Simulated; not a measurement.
**Convergence test, NbIr3**

Method: DFT PBEsol, scalar-relativistic, plane waves, PAW.

```cif
data_structure
_symmetry_space_group_name_H-M 'P 1'
_symmetry_Int_Tables_number 1
_cell_length_a 3.8909
_cell_length_b 3.9169
_cell_length_c 3.9110
_cell_angle_alpha 90.865
_cell_angle_beta 89.898
_cell_angle_gamma 89.370
_cell_volume 59.59
loop_
_atom_site_label
_atom_site_type_symbol
_atom_site_fract_x
_atom_site_fract_y
_atom_site_fract_z
_atom_site_occupancy
Nb1 Nb 0.00896 0.99778 0.00664 1
Ir1 Ir 0.98224 0.51034 0.50772 1
Ir2 Ir 0.49880 0.03201 0.48740 1
Ir3 Ir 0.51723 0.49813 0.99707 1
```

```
plane-wave cutoff : 420 eV
occupation rule   : Gaussian smearing, 0.1 eV
spin treatment    : unpolarised
```

The atoms are held and the k-point mesh is swept. Energies are extrapolated to zero smearing and count from the reference run, 8×8×8. The cell was strained and its atoms displaced at random, so that forces don't vanish. The meshes are Γ-centred. Spin–orbit coupling is left out. Pressure is positive in compression.

Problem. Tried: 1×1×1, 2×2×2, 4×4×4, 6×6×6, 8×8×8. From which k-point mesh on does the energy per atom stay within 100, 10 and 1 meV of the reference?

Solution. 4×4×4 for 100 meV, 4×4×4 for 10 meV, none but the reference for 1 meV. The reference itself isn't shown to be converged. At 4×4×4, where the energy is within 10 meV, force components still miss by up to 0.109 eV/Å, where the largest force is 1.509 eV/Å.

| mesh | ΔE (meV/atom) | P (GPa) | largest change of a force component (eV/Å) | irreducible points |
| --- | --- | --- | --- | --- |
| 1×1×1 | 3301 | 44.90 | 4.647 | 1 |
| 2×2×2 | 139 | -3.34 | 0.915 | 8 |
| 4×4×4 | 5.01 | -3.83 | 0.109 | 36 |
| 6×6×6 | 1.56 | -3.81 | 0.018 | 112 |
| 8×8×8 | 0.00 | -3.81 | 0.000 | 260 |

Run times: 5 timed runs behind this (PBEsol single point; inputs of 4 atoms) needed 0.71 to 23 s of wall time each (median 3.2 s), on 2 threads (processor not recorded). The program was a development build.
